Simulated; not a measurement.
Crystal: LuN.

```xyz
2
Lattice="0.0000 2.3830 2.3830 2.3830 0.0000 2.3830 2.3830 2.3830 0.0000" Properties=species:S:1:pos:R:3 pbc="T T T"
Lu    0.0000    0.0000    0.0000
N     2.3830    2.3830    2.3830
```

```yaml
Program: an electronic-structure code
Task: relaxation of cell and atoms
Functional: revPBE
Dispersion: D4
Potentials_or_basis: built-in PAW
Cutoff: "420 eV (not typed: the program's choice for these potentials)"
k_mesh: 10 × 10 × 10
Occupations: fermi-dirac, width 0.05 eV
Spin: no spin polarisation
```

At the start: volume 13.53 Å³/atom.

Question: Where does the relaxation end?

Answer: It ends after 7 steps and the volume is 13.16 Å³/atom (-2.8 %); space group Fm-3m (No. 225, to 0.05 Å).

The path:
```tsv
step	energy change (eV)	largest force (eV/Å)	volume (Å³)
1	0.0000	0.0000	27.06
2	-0.0093	0.0000	25.89
3	-0.0123	0.0000	26.34
4	-0.0124	0.0000	26.32
5	-0.0110	0.0000	26.32
6	-0.0110	0.0000	26.31
7	-0.0110	0.0000	26.31
```

Final structure:
```
Lu N
1.0
     0.00000    2.36078    2.36078
     2.36078    0.00000    2.36078
     2.36078    2.36078    0.00000
Lu N
1 1
Direct
  0.00000 0.00000 0.00000
  0.50000 0.50000 0.50000
```

Caveat: the plane-wave basis is chosen anew once the cell has moved, so the energies of steps on either side of that aren't comparable; the pressure holds a Pulay correction of +0.4 GPa for the finite cutoff; pairwise dispersion overbinds metals, which lowers pressure and volume; the PAW data sets come from PBE, with cores solved anew for the run's functional, which leaves a small shift of forces and pressure.

The revPBE+D4 cell relaxation behind this (2 atoms in its input) took 10 s (wall time) on 2 threads of Arm Neoverse V1, with a peak memory of 0.32 GiB. The command was `dft run input.yaml --threads 2 --pin off --max-ram 5632MiB --backend cpu --events-out ev --progress --plain --runs-dir out`. The host was shared with other jobs. The program was a development build.
